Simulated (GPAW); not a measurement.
# NbB2 (P6/mmm) in GPAW: notebook, part 2 of 2

GPAW 26.7.0. Earlier steps stand in the parts before.

## (4) Band structure, LDA

run.py reads:

```python
from ase.dft.bandgap import bandgap
from ase.io import read, write
from ase.units import GPa
from gpaw import GPAW, PW

atoms = read('POSCAR')

calc = GPAW(mode=PW(800),
            xc='LDA',
            kpts={'size': (10, 10, 8), 'gamma': True},
            occupations={'name': 'fermi-dirac', 'width': 0.05},
            nbands=21,
            convergence={'density': 1e-05, 'energy': 1e-05},
            maxiter=150,
            txt='gpaw.txt')
atoms.calc = calc
energy = atoms.get_potential_energy()
forces = atoms.get_forces()
stress = atoms.get_stress()
calc.write('gs.gpw')
write('result.traj', atoms)
print(f'Energy: {energy:.6f} eV')
print('Forces (eV/A):')
print(forces.round(4))
print('Stress (GPa):', (stress / GPa).round(3))
print('Fermi level:', round(calc.get_fermi_level(), 4), 'eV')
print(f'Gap: {bandgap(calc)[0]:.4f} eV, direct: {bandgap(calc, direct=True)[0]:.4f} eV')

path = atoms.cell.bandpath('GMKGALHA,LM,KH', npoints=60, eps=1e-4)
bs_calc = calc.fixed_density(kpts=path, symmetry='off', nbands=31,
                             convergence={'bands': 'CBM+6.0', 'eigenstates': 1e-6}, txt='bands.txt')
bs = bs_calc.band_structure()
bs.write('bs.json')
print(f'Gap on the path: {bandgap(bs_calc)[0]:.4f} eV')
```

POSCAR reads:

```
NbB2
1.0
    3.0860000000      0.0000000000      0.0000000000
   -1.5430000000      2.6725543961      0.0000000000
    0.0000000000      0.0000000000      3.3060000000
Nb B
1 2
Direct
    0.0000000000      0.0000000000      0.0000000000
    0.6666666667      0.3333333333      0.5000000000
    0.3333333333      0.6666666667      0.5000000000
```

Potentials or basis: the program's PAW data sets (release 1.2.1) made for this functional, pw.

Started as:

```
$ OMP_NUM_THREADS=1 python run.py
```

gpaw.txt:

```text
__  _  _
 | _ |_)|_||  |
 |__||  | ||/\| - 26.7.0

Input parameters:
  mode=PW(ecut=800.0),
  convergence={'density': 1e-05, 'energy': 1e-05},
  kpts=MonkhorstPack(size=(10, 10, 8), gamma=True),
  maxiter=150,
  nbands=21,
  occupations=Occupations(name='fermi-dirac', width=0.05),
  xc=XC(name='LDA')

Diagonalizing LCAO Hamiltonian
Converting LCAO to pw mode

         B  B

       Nb

Atoms  # Å, Bohr magnetons
|   | symbol |         x |        y |        z |    initial magnetic moments |
|---|--------|-----------|----------|----------|-----------------------------|
| 0 |     Nb |  0.000000 | 0.000000 | 0.000000 | ( 0.0000,  0.0000,  0.0000) |
| 1 |      B |  1.543000 | 0.890851 | 1.653000 | ( 0.0000,  0.0000,  0.0000) |
| 2 |      B | -0.000000 | 1.781703 | 1.653000 | ( 0.0000,  0.0000,  0.0000) |

Unit cell  # Å
| periodic |         x |        y |        z |  lengths |     angles |
|----------|-----------|----------|----------|----------|------------|
|      yes |  3.086000 | 0.000000 | 0.000000 | 3.086000 |  90.000000 |
[... 176 lines left out ...]

Converged in 10 steps
Energy contributions relative to reference atoms: (reference = -105120.758627)

Energy contributions:
  Kinetic:          14.725531
  Coulomb:         -16.436542
  Zero:             -0.130299
  External:          0.000000
  Xc:              -26.942340
  Entropy:          -0.009932
  Spinorbit:         0.000000
  ----------------------------
  Free energy:     -28.793582
  Extrapolated:    -28.788616

dipole moment: (-5.647924, -9.782491, -12.101125)  # |e|*Ang

Fermi level: 13.812
Eigenvalues  # (at kpt = [0.000, 0.000, 0.000])
| band index |      eig [eV] | occ [0-2] |
|------------|---------------|-----------|
|          0 |       -41.776 |     2.000 |
|          1 |       -18.060 |     2.000 |
|          2 |       -17.580 |     2.000 |
|          3 |       -17.580 |     2.000 |
|          4 |        -0.371 |     2.000 |
|          5 |         9.511 |     2.000 |
[... 9 lines left out ...]
|         15 |        18.434 |     0.000 |
|         16 |        21.448 |     0.000 |
|        ... |               |           |
|         20 |        41.181 |     0.000 |

No gap
No difference between direct/indirect transitions

Forces  # eV/Ang
|        x |        y |       z |
|----------|----------|---------|
|  0.00000 |  0.00000 | 0.00000 |  # Nb   0
| -0.00000 | -0.00000 | 0.00000 |  # B    1
|  0.00000 | -0.00000 | 0.00000 |  # B    2

Stress tensor  # eV/Ang^3
|         x |         y |        z |
|-----------|-----------|----------|
|  0.038860 | -0.000000 | 0.000000 |
| -0.000000 |  0.038860 | 0.000000 |
|  0.000000 |  0.000000 | 0.047091 |

# Writing to gs.gpw (mode='')
```

stdout:

```text
Energy: -28.788616 eV
Forces (eV/A):
[[ 0.  0.  0.]
 [-0. -0.  0.]
 [ 0. -0.  0.]]
Stress (GPa): [ 6.226  6.226  7.545  0.     0.    -0.   ]
Fermi level: 13.8122 eV
Gap: 0.0000 eV, direct: 0.0000 eV
Gap on the path: 0.0000 eV
```

Results:

- Free energy: -28.7936 eV
- Pressure: -6.7 GPa
- Band gap along the path: none (metal or under the smearing width)

Stress tensor (GPa, compression positive):
```
-6.23  0.00  0.00
 0.00 -6.23  0.00
 0.00  0.00 -7.54
```

Levels at the corners of the path, in eV from the Fermi level:
```csv
point,band 6,band 7,band 8,band 9,band 10,band 11,band 12,band 13
Γ,-4.30,-4.30,-4.29,-3.13,1.31,1.31,3.16,3.16
M,-9.66,-5.22,-4.45,-4.22,0.37,1.77,2.65,3.25
K,-9.01,-8.50,-3.78,-3.78,0.07,0.07,1.13,7.41
Γ,-4.30,-4.30,-4.29,-3.13,1.31,1.31,3.16,3.16
A,-8.57,-1.95,-1.95,-1.73,-1.73,-1.14,-1.14,0.63
L,-8.09,-6.25,-5.80,-3.34,2.17,3.03,3.75,5.12
H,-10.08,-6.15,-4.28,-4.28,2.26,4.77,4.77,5.17
A,-8.57,-1.95,-1.95,-1.73,-1.73,-1.14,-1.14,0.63
L,-8.09,-6.25,-5.80,-3.34,2.17,3.03,3.75,5.12
M,-9.66,-5.22,-4.45,-4.22,0.37,1.77,2.65,3.25
K,-9.01,-8.50,-3.78,-3.78,0.07,0.07,1.13,7.41
H,-10.08,-6.15,-4.28,-4.28,2.26,4.77,4.77,5.17
```

## (5) Band structure, PBEsol

run.py, as its differences from that of step 4:

```diff
@@ -1,10 +1,20 @@
+from ase import Atoms
 from ase.dft.bandgap import bandgap
-from ase.io import read, write
+from ase.io import write
 from ase.units import GPa
-from gpaw import GPAW, PW
+from gpaw import GPAW, PW, setup_paths
 
-atoms = read('POSCAR')
+setup_paths.insert(0, '.')
+
+atoms = Atoms(['Nb', 'B', 'B'],
+              cell=[[3.086, 0.0, 0.0],
+                    [-1.543, 2.6725543961, 0.0],
+                    [0.0, 0.0, 3.306]],
+              scaled_positions=[[0.0, 0.0, 0.0],
+                                [0.6666666667, 0.3333333333, 0.5],
+                                [0.3333333333, 0.6666666667, 0.5]],
+              pbc=True)
 
 calc = GPAW(mode=PW(800),
-            xc='LDA',
+            xc='PBEsol',
             kpts={'size': (10, 10, 8), 'gamma': True},
@@ -28,3 +38,3 @@
 
-path = atoms.cell.bandpath('GMKGALHA,LM,KH', npoints=60, eps=1e-4)
+path = atoms.cell.bandpath('GMKGALHA,LM,KH', npoints=80, eps=1e-4)
 bs_calc = calc.fixed_density(kpts=path, symmetry='off', nbands=31,
```

Potentials or basis: PAW data sets generated in the run's folder for this functional, pw.

Started as:

```
$ gpaw-setup -f PBEsol B Nb
$ OMP_NUM_THREADS=1 python run.py
```

gpaw.txt:

```text
__  _  _
 | _ |_)|_||  |
 |__||  | ||/\| - 26.7.0

Input parameters:
  mode=PW(ecut=800.0),
  convergence={'density': 1e-05, 'energy': 1e-05},
  kpts=MonkhorstPack(size=(10, 10, 8), gamma=True),
  maxiter=150,
  nbands=21,
  occupations=Occupations(name='fermi-dirac', width=0.05),
  xc=XC(name='PBEsol')

Diagonalizing LCAO Hamiltonian
Converting LCAO to pw mode

         B  B

       Nb

Atoms  # Å, Bohr magnetons
|   | symbol |         x |        y |        z |    initial magnetic moments |
|---|--------|-----------|----------|----------|-----------------------------|
| 0 |     Nb |  0.000000 | 0.000000 | 0.000000 | ( 0.0000,  0.0000,  0.0000) |
| 1 |      B |  1.543000 | 0.890851 | 1.653000 | ( 0.0000,  0.0000,  0.0000) |
| 2 |      B | -0.000000 | 1.781703 | 1.653000 | ( 0.0000,  0.0000,  0.0000) |

Unit cell  # Å
| periodic |         x |        y |        z |  lengths |     angles |
|----------|-----------|----------|----------|----------|------------|
|      yes |  3.086000 | 0.000000 | 0.000000 | 3.086000 |  90.000000 |
[... 178 lines left out ...]
Energy contributions relative to reference atoms: (reference = -105180.326690)

Energy contributions:
  Kinetic:          14.814519
  Coulomb:         -16.619108
  Zero:             -0.116521
  External:          0.000000
  Xc:              -25.748706
  Entropy:          -0.009991
  Spinorbit:         0.000000
  ----------------------------
  Free energy:     -27.679807
  Extrapolated:    -27.674811

dipole moment: (-5.647963, -9.782558, -12.101208)  # |e|*Ang

Fermi level: 13.979
Eigenvalues  # (at kpt = [0.000, 0.000, 0.000])
| band index |      eig [eV] | occ [0-2] |
|------------|---------------|-----------|
|          0 |       -41.653 |     2.000 |
|          1 |       -17.915 |     2.000 |
|          2 |       -17.434 |     2.000 |
|          3 |       -17.434 |     2.000 |
|          4 |        -0.330 |     2.000 |
|          5 |         9.652 |     2.000 |
[... 9 lines left out ...]
|         15 |        18.504 |     0.000 |
|         16 |        21.731 |     0.000 |
|        ... |               |           |
|         20 |        41.480 |     0.000 |

No gap
No difference between direct/indirect transitions

Forces  # eV/Ang
|       x |        y |       z |
|---------|----------|---------|
| 0.00000 |  0.00000 | 0.00000 |  # Nb   0
| 0.00000 |  0.00000 | 0.00000 |  # B    1
| 0.00000 | -0.00000 | 0.00000 |  # B    2

Stress tensor  # eV/Ang^3
|         x |         y |        z |
|-----------|-----------|----------|
| -0.000746 | -0.000000 | 0.000000 |
|  0.000000 | -0.000746 | 0.000000 |
|  0.000000 |  0.000000 | 0.014333 |

# Writing to gs.gpw (mode='')
```

bands.txt:

```text
Diagonalizing LCAO Hamiltonian
Converting LCAO to pw mode
convergence criteria:
- Maximum integral of absolute [eigenst]ate change: 1e-06 eV^2 / valence electron
maximum number of iterations: 150

SCF iterations
|iter     | |      energy | eigst |  dens |
|---------|-|-------------|-------|-------|
|iter:   1| |             | +0.25 |       |
[... 85 lines left out ...]
         [0.33333333, 0.33333333, 0.11111111],
         [0.33333333, 0.33333333, 0.16666667],
         [0.33333333, 0.33333333, 0.22222222],
         [0.33333333, 0.33333333, 0.27777778],
         [0.33333333, 0.33333333, 0.33333333],
         [0.33333333, 0.33333333, 0.38888889],
         [0.33333333, 0.33333333, 0.44444444],
         [0.33333333, 0.33333333, 0.5       ]])),
  maxiter=150,
  nbands=31,
  occupations=Occupations(name='fermi-dirac', width=0.05),
  symmetry=Symmetry(point_group=False, time_reversal=False),
  xc=XC(name='PBEsol')
```

Results:

```
Free energy             : -27.6798 eV
Pressure                : -0.7 GPa
Band gap along the path : none (metal or under the smearing width)
```

Stress tensor (GPa, compression positive):
```
 0.12  0.00  0.00
 0.00  0.12  0.00
 0.00  0.00 -2.30
```

Levels at the corners of the path, in eV from the Fermi level:
```
point  band 6  band 7  band 8  band 9  band 10  band 11  band 12  band 13
    Γ   -4.33   -4.30   -4.30   -3.14     1.31     1.31     3.21     3.21
    M   -9.78   -5.23   -4.49   -4.23     0.36     1.79     2.67     3.27
    K   -9.11   -8.54   -3.79   -3.79     0.07     0.07     1.14     7.47
    Γ   -4.33   -4.30   -4.30   -3.14     1.31     1.31     3.21     3.21
    A   -8.62   -1.93   -1.93   -1.74    -1.74    -1.15    -1.15     0.65
    L   -8.17   -6.26   -5.83   -3.38     2.19     3.04     3.66     5.16
    H  -10.16   -6.19   -4.31   -4.31     2.27     4.75     4.75     5.19
    A   -8.62   -1.93   -1.93   -1.74    -1.74    -1.15    -1.15     0.65
    L   -8.17   -6.26   -5.83   -3.38     2.19     3.04     3.66     5.16
    M   -9.78   -5.23   -4.49   -4.23     0.36     1.79     2.67     3.27
    K   -9.11   -8.54   -3.79   -3.79     0.07     0.07     1.14     7.47
    H  -10.16   -6.19   -4.31   -4.31     2.27     4.75     4.75     5.19
```

## (6) Band structure, RPBE+D4, spin-orbit coupling, no magnetisation (atoms moved at random, drawn with an rms of 0.1 Å)

run.py reads:

```python
import numpy as np
from ase import Atoms
from ase.calculators.mixing import SumCalculator
from ase.dft.bandgap import bandgap
from ase.io import write
from ase.units import GPa
from dftd4.ase import DFTD4
from gpaw import GPAW, PW
from gpaw.spinorbit import soc_eigenstates

atoms = Atoms(['Nb', 'B', 'B'],
              cell=[[3.086, 0.0, 0.0],
                    [-1.543, 2.6725543961, 0.0],
                    [0.0, 0.0, 3.306]],
              scaled_positions=[[0.001865, 0.007355, 0.004862],
                                [0.682585, 0.340119, 0.499393],
                                [0.320495, 0.663482, 0.478229]],
              pbc=True)

calc = GPAW(mode=PW(800),
            xc='RPBE',
            kpts={'size': (7, 7, 6), 'gamma': True},
            occupations={'name': 'fermi-dirac', 'width': 0.02},
            nbands=21,
            convergence={'density': 1e-05, 'energy': 1e-05},
            maxiter=150,
            txt='gpaw.txt')
atoms.calc = SumCalculator([calc, DFTD4(method='rpbe')])
energy = atoms.get_potential_energy()
forces = atoms.get_forces()
stress = atoms.get_stress()
calc.write('gs.gpw')
write('result.traj', atoms)
print(f'Energy: {energy:.6f} eV')
print('Forces (eV/A):')
print(forces.round(4))
print('Stress (GPa):', (stress / GPa).round(3))
print('Fermi level:', round(calc.get_fermi_level(), 4), 'eV')
print(f'Gap: {bandgap(calc)[0]:.4f} eV, direct: {bandgap(calc, direct=True)[0]:.4f} eV')

path = atoms.cell.bandpath('GMKGALHA,LM,KH', npoints=60, eps=1e-4)
bs_calc = calc.fixed_density(kpts=path, symmetry='off', nbands=31,
                             convergence={'bands': 'CBM+6.0', 'eigenstates': 1e-6}, txt='bands.txt')
bs = bs_calc.band_structure()
bs.write('bs.json')
print(f'Gap on the path: {bandgap(bs_calc)[0]:.4f} eV')

soc = soc_eigenstates(bs_calc, theta=0, phi=0)
np.savetxt('soc_bands.dat', soc.eigenvalues(), fmt='%.4f')
mesh = soc_eigenstates('gs.gpw', theta=0, phi=0)
np.savetxt('soc_mesh.dat', mesh.eigenvalues(), fmt='%.4f')
print('Fermi level with spin-orbit coupling:', round(mesh.fermi_level, 4), 'eV')
```

Potentials or basis: the program's PAW data sets (release 1.2.1) made for this functional, pw.

Started as:

```
$ OMP_NUM_THREADS=1 python run.py
```

It converged, with:

* Free energy: -26.9155 eV
* Pressure: -5.2 GPa
* Largest force: 1.378 eV/Å
* Band gap along the path: none (metal or under the smearing width)
* Dispersion energy per atom: -0.800 eV

Forces on the atoms (eV/Å):
```
Nb   0.073 -0.182 -0.810
B   -1.030 -0.320 -0.045
B    0.957  0.502  0.855
```

Stress tensor (GPa, compression positive):
```
-3.84  0.00  0.39
 0.00 -4.41  0.42
 0.39  0.42 -7.27
```

Levels at the corners of the path, in eV from the Fermi level:
```csv
point,band 16,band 17,band 18,band 19,band 20,band 21
Γ,-4.22,-3.23,-3.23,1.03,1.03,1.19
M,-4.60,-4.21,-4.21,0.16,0.16,1.19
K,-4.15,-3.75,-3.75,-0.23,-0.21,-0.05
Γ,-4.22,-3.23,-3.23,1.03,1.03,1.19
A,-2.18,-1.83,-1.83,-1.62,-1.62,-1.26
L,-6.16,-3.38,-3.38,1.98,1.98,2.82
H,-4.61,-4.39,-4.38,2.11,2.11,4.35
A,-2.18,-1.83,-1.83,-1.62,-1.62,-1.26
L,-6.16,-3.38,-3.38,1.98,1.98,2.82
M,-4.60,-4.21,-4.21,0.16,0.16,1.19
K,-4.15,-3.75,-3.75,-0.23,-0.21,-0.05
H,-4.61,-4.39,-4.38,2.11,2.11,4.35
```

Caveat: spin-orbit coupling was added after a scalar SCF, so levels and gaps hold it while energy, forces, pressure and moments don't; this program's spin-orbit splittings come out too wide for heavy elements; pairwise dispersion overbinds metals, which lowers pressure and volume.

## (7) The runs side by side

```csv
level,potentials or basis,spin,cell,k mesh,smearing,band points,spin axis theta (degrees),spin axis phi (degrees),soc after scf,pressure (GPa)
PBE,"GPAW PAW data sets (gpaw-data 1.2.1), pw",off,as given,10 × 10 × 8,fermi-dirac 0.05 eV,80,-,-,-,5.2
PBE,"GPAW PAW data sets (gpaw-data 1.2.1), pw","SOC, no magnetisation",as given,7 × 7 × 6,fermi-dirac 0.05 eV,80,90,0,second variation,5.3
LDA,"the program's PAW data sets (release 1.2.1) made for this functional, pw",off,as given,10 × 10 × 8,fermi-dirac 0.05 eV,60,-,-,-,-6.7
PBEsol,"PAW data sets generated in the run's folder for this functional, pw",off,as given,10 × 10 × 8,fermi-dirac 0.05 eV,80,-,-,-,-0.7
RPBE+D4,"the program's PAW data sets (release 1.2.1) made for this functional, pw","SOC, no magnetisation","atoms moved at random, drawn with an rms of 0.1 Å",7 × 7 × 6,fermi-dirac 0.02 eV,60,0,0,second variation,-5.2
```

Alike in all rows: task band structure; cutoff (eV) 800.

Caveats: spin-orbit coupling was added after a scalar SCF, so levels and gaps hold it while energy, forces, pressure and moments don't (some runs); this program's spin-orbit splittings come out too wide for heavy elements (some runs); pairwise dispersion overbinds metals, which lowers pressure and volume (some runs).

Absolute energies hang on the potentials; compare differences alone.
